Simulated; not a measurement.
**RhO2 (P4_2/mnm)**

Method: DFT PBE, scalar-relativistic, plane waves, PAW.

Settings: cutoff 420 eV, Γ-centred mesh 8×8×12 on the computed 6-atom cell, Gaussian smearing of 0.10 eV; no spin polarisation.

The structure is relaxed at this level of theory with its symmetry kept. Whether it is the stable form of this composition wasn't checked.

It takes space group P4_2/mnm (No. 136, tetragonal). The conventional cell has a = 4.528 Å, b = 4.528 Å, c = 3.108 Å, α = 90.00°, β = 90.00°, γ = 90.00°. Around Rh (site symmetry mmm) lie 6 O at 1.96 to 1.99 Å. O (site symmetry m2m) has 3 Rh at 1.96 to 1.99 Å as nearest neighbours.

| Item | Value |
| --- | --- |
| Volume per atom | 10.62 Å³ |
| Formation energy from the elements' standard states (uncorrected) | -0.798 eV/atom |
| Kohn–Sham band gap | none (metal) |
| Density of states at the Fermi level | 3.84 states/eV per cell |
| Löwdin character within 0.5 eV of the Fermi level | Rh 4d 49 %, O 2p 49 % |
| Bulk modulus | 232 GPa |
| Its pressure derivative | 4.9 |
| Bader charges (e) | Rh (2 in the cell) 1.61, O (4 in the cell) -0.80 |

Spin polarisation was left out, and a magnetic state may lie lower.

A ferromagnetic start lost its moments in a first run, so spin was left out; other magnetic orders weren't tried.

Cost: 9 runs of about 7.8 core-minutes in all, on Arm Neoverse V2 (shared hosts).